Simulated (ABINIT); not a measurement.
Crystal: LiO.

```
CELL_PARAMETERS angstrom
2.53812 0.00000 0.00000
0.00000 2.53812 0.00000
0.00000 0.00000 2.53812
ATOMIC_POSITIONS crystal
O 0.00000 0.00000 0.00000
Li 0.50000 0.50000 0.50000
```

The cell comes from a database or a generator and needn't be the stable form of this composition.

Base run:

- Program: ABINIT 10.8.3 (patched build)
- Functional: SCAN
- Potentials or basis: JTH PAW PBE v2.0
- Cutoff: 762 eV
- k mesh: 10 × 10 × 10
- Occupations: fermi-dirac, width 0.05 eV
- Spin: no spin polarisation

Its results: band gap on the k mesh none (metal or under the smearing width); pressure -8.7 GPa.

Problem. After a change of settings the same cell gave: band gap on the k mesh none (metal or under the smearing width); pressure -8.0 GPa. Which change was it?
A. functional from SCAN to r2SCAN
B. functional from SCAN to LDA
C. functional from SCAN to AM05
D. functional from SCAN to BLYP

Solution. A.

Caveats: the PAW data sets were made with another functional, which shifts forces and pressure a little; an odd number of electrons without spin polarisation forces a metal; a magnetic or distorted state may lie lower.

Timing: 7 timed runs behind this (inputs of 2 atoms) took 8.4 to 74 s of wall time each (median 12 s), on one thread of Intel Xeon 6975P-C (Granite Rapids). Among them: LDA band structure, 8.4 s; r2SCAN band structure, 31 s. Launch command: `abinit run.abi > log 2>&1`. Each time covers all that its run computed. The hosts were shared with other jobs, which can slow a run.
